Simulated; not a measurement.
Settings compared: NaZnSb

Run with:

```bash
dft run input.yaml --threads 1 --pin off --max-ram 2560MiB --backend cpu --events-out ev --progress --plain --runs-dir out
```

input.yaml:

```yaml
crystal:
  lattice:
    - [4.445084, 0.0, 0.0]
    - [0.0, 4.445084, 0.0]
    - [0.0, 0.0, 7.498576]
  atoms:
    - { symbol: Zn, position: [0.75, 0.25, 0.5] }
    - { symbol: Zn, position: [0.25, 0.75, 0.5] }
    - { symbol: Na, position: [0.25, 0.25, 0.153] }
    - { symbol: Na, position: [0.75, 0.75, 0.847] }
    - { symbol: Sb, position: [0.25, 0.25, 0.721] }
    - { symbol: Sb, position: [0.75, 0.75, 0.279] }
  symmetry: { tolerance: 0.0003 }
kpoints:
  mp_grid: { grid: [4, 4, 3], shift: [0, 0, 0] }
magnetization:
  spin_polarized: false
scf:
  occupations: { method: methfessel_paxton, width: 0.0122 }
hamiltonian:
  pseudopotentials: { kind: paw }
  xc: pbe
basis:
  ecutwfc: 420
output:
  forces: true
  stress: true
  eigenvalues: true
```

Origin of the cell: a database entry, scaled a little.

Output of this run (shortened):

```
SCF iter   1: F=—  HF=-22581.590383 eV  Δρ=1.38e-3  dr2=9.07e-3
SCF iter   2: F=—  HF=-22581.587595 eV  S|Δr|=    0.00e0  Δρ=1.28e-3  dr2=2.63e-3  defer=37
SCF iter   3: F=—  HF=-22581.586945 eV  S|Δr|=    0.00e0  Δρ=5.58e-4  dr2=8.24e-4  defer=25
SCF iter   4: F=—  HF=-22581.586917 eV  S|Δr|=    0.00e0  Δρ=4.47e-4  dr2=2.72e-4  defer=25
SCF iter   5: F=—  HF=-22581.586876 eV  S|Δr|=    0.00e0  Δρ=1.93e-4  dr2=6.84e-5  defer=25
SCF iter   6: F=—  HF=-22581.586761 eV  S|Δr|=    0.00e0  Δρ=7.95e-5  dr2=1.23e-5  defer=25
SCF iter   7: F=—  HF=-22581.586760 eV  S|Δr|=    0.00e0  Δρ=2.74e-5  dr2=1.46e-6  defer=25
SCF iter   8: F=—  HF=-22581.586761 eV  S|Δr|=    0.00e0  Δρ=8.55e-6  dr2=1.12e-7  defer=25
SCF iter   9: F=-22581.586761 eV  HF=-22581.586761 eV  S|Δr|=    0.00e0  Δρ=2.82e-6  dr2=1.38e-8
SCF 1 converged in 9 iterations: F = -22581.586761 eV  dr2 = 1.38e-8
SCF converged after 9 iterations
Stability not checked: this state was not tested for a lower state beside it, because cold or Methfessel-Paxton smearing, or corrected tetrahedra, fill the levels in a way that the test cannot read (fill_not_monotonic; […]
Free energy (F): -22581.586761 eV
Harris-Foulkes:  -22581.586761 eV  (|F-HF|=6.97e-9)
Internal energy: -22581.586551 eV  (E = F + TS)
E sigma→0 (E₀):  -22581.586708 eV
Entropy (-TS):   -0.000210 eV (-0.035 meV/atom)
Fermi energy:    7.201681 eV
--- Per-component energies (eV) ---
  E_band       = -772.323268
  E_kinetic    = 919.368732
  E_local      = -10218.486172  (includes V_loc(G=0)·N_el)
  E_nonlocal   = 2182.047882
  E_hartree    = 4303.396884
  E_xc         = -629.692948
  E_vxc        = -397.334076  (∫ρ·V_xc dr)
  E_paw        = -13333.746913  (= ΣΔE_a)
  E_vpaw       = -1864.717775  (= ΣTr[D̂ρ^β])
  E_aug_tail   = -0.000796  (compensation charges beyond the density's cutoff)
  E_ewald      = -5804.473221
  E_smearing   = -0.000210  (= −TS)
  Σ components = -22581.586761   (vs F -22581.586761, Δ=0.00e0)
--- Forces (eV/Å), atoms counted from 1 ---
  atom   1  Zn     0.000000     0.000000     0.000000
  atom   2  Zn     0.000000     0.000000     0.000000
  atom   3  Na     0.000000     0.000000     0.044201
  atom   4  Na     0.000000     0.000000    -0.044201
  atom   5  Sb     0.000000     0.000000     0.069183
  atom   6  Sb     0.000000     0.000000    -0.069183
  max |Σ_I F_I| component: 4.16e-17 eV/Å
--- Stress (GPa, compression-positive) ---
        1.103378       0.000000       0.000000
        0.000000       1.103378       0.000000
        0.000000       0.000000       0.022763
  P = ⅓ Tr σ = 0.7432 GPa (7.432 kbar)
```

The same input was run again with these changes:

1. `scf.n_extra_bands` default → 4
2. `scf.convergence.dr2_threshold` default → 1.0e-11
3. `accuracy` default → high; `scf.lower_state_search` default → "off"
4. `scf.max_iter` default → 1

| run | end | SCF iterations | P (GPa) | max force component (eV/Å) | gap on mesh (eV) | moment (μB) | ΔE(σ→0) (meV/atom) |
| --- | --- | --- | --- | --- | --- | --- | --- |
| base | converged | 9 | 0.74 | 0.069 | none | – | 0 |
| 1 | converged | 8 | 0.74 | 0.069 | none | – | 0.00 |
| 2 | converged | 13 | 0.74 | 0.069 | none | – | 0.00 |
| 3 | converged | 12 | 0.74 | 0.069 | none | – | 0.00 |
| 4 | SCF not converged | 1 | – | – | – | – | – |

Energies are compared only where functional, datasets, charge and starting cell are the same.

Caveats of the base run: no spin-orbit coupling, though heavy elements are present; the k mesh is coarse if the cell is a metal.

The base run took 7 s of wall time on 1 CPU thread(s) of a shared host, from the program's own first density.
